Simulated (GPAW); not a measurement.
Set up this calculation in GPAW 26.7.0, as an ASE script.

* Task: relaxation of cell and atoms
* Functional: PBEsol
* Dispersion: D3(BJ)+ATM
* Potentials or basis: PAW data sets generated in the run's folder for this functional
* Cutoff: 600 eV
* Basis: pw
* k mesh: 5 × 5 × 7
* Occupations: fermi-dirac, width 0.05 eV
* Spin: no spin polarisation
* Maxiter: 150
* Optimizer: BFGS
* Fmax: 0.02 eV/Å
* Max steps: 60
* Convergence: density=1e-05 forces=0.0001

Ti:

```
Ti
1.0
     4.56737    0.00000    0.00000
    -2.28369    3.95546    0.00000
     0.00000    0.00000    2.82624
Ti
3
Cartesian
  2.2837 1.3185 1.4131
  0.0000 2.6370 1.4131
  0.0000 0.0000 0.0000
```

This isn't the form of Ti at room conditions, which is hcp.

These files were run (other wordings do the same):

run.py

```python
from ase import Atoms
from ase.calculators.mixing import SumCalculator
from ase.filters import FrechetCellFilter
from ase.io import write
from ase.optimize import BFGS
from dftd3.ase import DFTD3
from gpaw import GPAW, PW, setup_paths

setup_paths.insert(0, '.')

atoms = Atoms(['Ti', 'Ti', 'Ti'],
              cell=[[4.5673748306, 0.0, 0.0],
                    [-2.2836874153, 3.9554626319, 0.0],
                    [0.0, 0.0, 2.82624427]],
              scaled_positions=[[0.6666666667, 0.3333333333, 0.5],
                                [0.3333333333, 0.6666666667, 0.5],
                                [0.0, 0.0, 0.0]],
              pbc=True)

calc = GPAW(mode=PW(600),
            xc='PBEsol',
            kpts={'size': (5, 5, 7), 'gamma': True},
            occupations={'name': 'fermi-dirac', 'width': 0.05},
            nbands=34,
            convergence={'density': 1e-05, 'forces': 0.0001},
            maxiter=150,
            txt='gpaw.txt')
atoms.calc = SumCalculator([calc, DFTD3(damping='d3bj', params_tweaks=dict(method='pbesol', atm=True))])
opt = BFGS(FrechetCellFilter(atoms), trajectory='relax.traj', logfile='-')
done = opt.run(fmax=0.02, steps=60)
calc.write('gs.gpw')
write('result.traj', atoms)
print('Converged:', done)
print('Cell:', atoms.cell.cellpar().round(4))
print('Volume:', round(atoms.get_volume(), 4))
print(atoms.get_scaled_positions().round(5))
```

Potentials or basis: PAW data sets generated in the run's folder for this functional, pw.

Run with:

```bash
$ gpaw-setup -f PBEsol Ti
$ OMP_NUM_THREADS=1 python run.py
```

Results of the run:

| Quantity | Value |
| --- | --- |
| Relaxed volume | 15.74 Å³/atom |
| Relaxed cell | a = 4.440 Å, b = 4.440 Å, c = 2.766 Å, α = 90.00°, β = 90.00°, γ = 120.00° |
| Space group after relaxing (to 0.05 Å) | P6/mmm (No. 191) |
| Energy gained by relaxing | 30.7 meV/atom |
| Ionic steps | 6 |
| Pressure after relaxing | -0.1 GPa |
| Band gap on the k mesh | none (metal or under the smearing width) |
| Dispersion energy per atom | -0.596 eV |

Caveat: the real-space grid changes only in steps as the cell moves; pairwise dispersion overbinds metals, which lowers pressure and volume.

It took 75 s on 1 thread of Intel(R) Xeon(R) 6975P-C (Granite Rapids), with other jobs on the host, peak memory 0.26 GiB.
